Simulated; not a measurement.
# ScPt, one cell by several methods

```xyz
2
Lattice="3.2700 0.0000 0.0000 0.0000 3.2700 0.0000 0.0000 0.0000 3.2700" Properties=species:S:1:pos:R:3 pbc="T T T"
Sc    1.6350    1.6350    1.6350
Pt    0.0000    0.0000    0.0000
```

Atom numbers follow the list: Sc1, Pt2.

Conventional cell: a = 3.270 Å, b = 3.270 Å, c = 3.270 Å, α = 90.00°, β = 90.00°, γ = 90.00°. Around Sc (atom 1) lie 8 Pt at 2.83 Å. Pt (atom 2) has 8 Sc at 2.83 Å as nearest neighbours.

The cell is COD entry 1537628, as deposited and not checked against the literature; nothing was relaxed.

Spin polarisation is left out, and whether a magnetic state lies lower isn't shown here.

Spin–orbit coupling is left out, though it moves levels of the heavy atoms by tenths of an eV or more.

Levels of theory: DFT, PBEsol, PAW with the program's default frozen-core files, scalar-relativistic; DFT, PBEsol, all-electron LAPW, scalar-relativistic.

For PAW: a Γ-centred 10×10×10 k mesh, Fermi–Dirac smearing of 0.05 eV, cutoff 420 eV, no spin polarisation; the PAW files were made with PBE, and the program remakes their frozen cores for this functional. LAPW targets a basis error of 0.25 meV/atom. The runs share mesh, smearing and spin set-up. Plane-wave (PAW) pressures include the program's estimate of the Pulay term.

Stress and pressure are positive in compression.

Levels count from the Fermi level.

PAW results:

```csv
quantity,PAW
pressure (GPa),-1.17
highest filled level at X (eV),-0.135
lowest empty level at X (eV),1.179
highest filled level at M (eV),-0.826
lowest empty level at M (eV),0.241
```

Task: What does LAPW (all electrons) give for the same quantities?

Result: 
```csv
quantity,LAPW
pressure (GPa),-1.16
highest filled level at X (eV),-0.137
lowest empty level at X (eV),1.178
highest filled level at M (eV),-0.826
lowest empty level at M (eV),0.241
```

Of two timed runs behind this (inputs of 2 atoms), the shorter took 3.7 s of wall time and the longer 17 s, on one thread (processor not recorded). Launch command: `dft run input.yaml --threads 1 --pin off --max-ram 2048MiB --backend cpu --events-out ev --progress --plain --runs-dir out`. The program was a development build.
